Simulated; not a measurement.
# Magnetic orders of HRh

Method: DFT r2SCAN, scalar-relativistic, plane waves, PAW.

```xyz
2
Lattice="0.0000 2.0125 2.0125 2.0125 0.0000 2.0125 2.0125 2.0125 0.0000" Properties=species:S:1:pos:R:3 pbc="T T T"
H     2.0125    2.0125    2.0125
Rh    0.0000    0.0000    0.0000
```

```
plane-wave cutoff                               : 500 eV
Γ-centred k-mesh                                : 18×18×18
occupation rule                                 : Gaussian smearing, 0.1 eV
list of starting moments (μB, in atom order)    : 0 2.5
check for lower electronic states after the SCF : off
```

All runs keep this geometry, which isn't relaxed for the lowest state (largest force there 0.000 eV/Å, pressure -0.9 GPa) and needn't be a stable compound; relaxing each order can shift differences of a few meV. r2SCAN tends to overstate moments in metals, so a weak moment here may be absent in the real material. Site moments are spin moments in atom-centred spheres that scale with the neighbour distance. The states are those that the runs reached from these starts; a lower one can exist. No antiferromagnetic start is among these.

Question: Starts tried: no spin; large parallel starting moments. Which state comes out lowest, and what are the moments?

Answer: The lowest state is ferromagnetic, reached from the start “large parallel starting moments”, with site moments (μB) Rh +0.64.

```csv
start,ends,energy above lowest (meV/atom),site moments (μB),gap on mesh (eV),P (GPa)
no spin,non-magnetic,19.5,none over 0.05,metal,-2.9
large parallel starting moments,ferromagnetic,0.00,Rh +0.64,metal,-0.9
```

Cost: 2 runs of about 0.66 core-minutes in all, on Arm Neoverse V1 (shared hosts).